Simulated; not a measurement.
AlGa$_{3}$N$_{4}$: other elements on the same sites

Method: DFT PBEsol, scalar-relativistic, plane waves, PAW. (420 eV cutoff, 6×6×6 k-mesh, Gaussian smearing of 0.02 eV, no spin polarisation)

The relaxed crystal:

```
Al Ga N
1.0
     4.46763    0.00000    0.00000
     0.00000    4.46763    0.00000
     0.00000    0.00000    4.46763
Al Ga N
1 3 4
Direct
  0.00000 0.00000 0.00000
  0.50000 0.50000 0.00000
  0.50000 0.00000 0.50000
  0.00000 0.50000 0.50000
  0.75503 0.75503 0.24497
  0.75503 0.24497 0.75503
  0.24497 0.75503 0.75503
  0.24497 0.24497 0.24497
```

Each substitution replaces an element on all its sites; cell and atoms are then relaxed within the symmetry of the start. The crystals needn't be the stable forms of their compositions. Lengths are those of the primitive cell. Mesh and smearing follow each crystal's size and gap, and all runs are without spin polarisation. Gaps are Kohn–Sham gaps over the whole zone.

Energies of formation count from the elements' standard states in the same functional (gases as molecules, bromine and mercury as crystals, carbon as graphite, phosphorus as black phosphorus), at zero temperature and without zero-point motion.

Spin-orbit coupling is left out, which matters for the bands and energies of heavy elements.

| formula | V (Å³/atom) | a (Å) | b (Å) | c (Å) | gap (eV) | space group | ΔH_f (eV/atom) |
| --- | --- | --- | --- | --- | --- | --- | --- |
| AlGa3N4 | 11.15 | 4.468 | 4.468 | 4.468 | 2.29 | P-43m (215) | -0.796 |

(1) After Ga→Tl, N→P, what comes out?

(2) What does Ga→Sb do to the volume, the gap and the stability?

Results:

(1) AlTl3P4: the volume per atom goes up by 14.05 Å³ to 25.20 Å³ (+126.0 %), it is a metal, the formation energy is 0.028 eV/atom against -0.796 before, space group P-43m (215).

(2) AlSb3N4: the volume per atom increases by 4.95 Å³ to 16.09 Å³ (+44.4 %), it is a metal, the formation energy is 0.465 eV/atom against -0.796 before, space group P-43m (215).

Cost: 9 of the runs behind this took 0.42 to 34 s of wall time each (median 4.8 s), on 1 to 4 threads of Arm Neoverse V2 (where recorded). Launch command of the longest: `dft run input.yaml --threads 2 --pin off --max-ram 5120MiB --backend cpu --events-out ev --progress --plain --runs-dir out`. Some hosts were shared, so the times are rough. The program was a development build.
